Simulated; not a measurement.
**Two states of CrBrO**

```
Cr O Br
1.0
     3.89264    0.00000    0.00000
     0.00000    6.51360    0.00000
     0.00000    0.00000    8.42415
Cr O Br
4 4 4
Direct
  0.25000 0.12500 0.10200
  0.25000 0.62500 0.10200
  0.75000 0.37500 0.89800
  0.75000 0.87500 0.89800
  0.25000 0.37500 0.96500
  0.25000 0.87500 0.96500
  0.75000 0.12500 0.03500
  0.75000 0.62500 0.03500
  0.25000 0.37500 0.32000
  0.25000 0.87500 0.32000
  0.75000 0.12500 0.68000
  0.75000 0.62500 0.68000
```

Method: PBE, with U_eff = 6.4 eV on Cr d (all-electron-ortho-atomic projectors); PAW, plane waves to 420 eV, 5×3×2 (shifted by 0.5, 0.5, 0.5 steps) mesh, fermi-dirac occupations (width 0.1 eV), atoms fixed.

State A: Cr1 up, Cr2 down, Cr3 up, Cr4 down (collinear spin). State B: Cr1 up, Cr2 up, Cr3 up, Cr4 up (collinear spin).

Question: Which state is lower, and how do they differ?

Answer: State B is lower by 5.5 meV an atom at zero smearing.

```
state  free energy (meV/atom)  largest moment in a small sphere (μB)  net moment (μB/cell)  gap on mesh (eV)  pressure (GPa)  largest force (eV/Å)
    A                     5.5                                   2.59                  0.00              2.19             7.7                  1.32
    B                     0.0                                   2.61                 12.00              1.79             7.7                  1.32
```

Origin: a database entry at a rescaled volume. Caveats: an odd or shifted mesh can miss the band edges, so this level's true gap may be smaller.

Time and hardware: of two timed runs behind this (inputs of 12 atoms), the shorter took 61 s of wall time and the longer 71 s, on 2 threads (processor not recorded). The program was a development build.
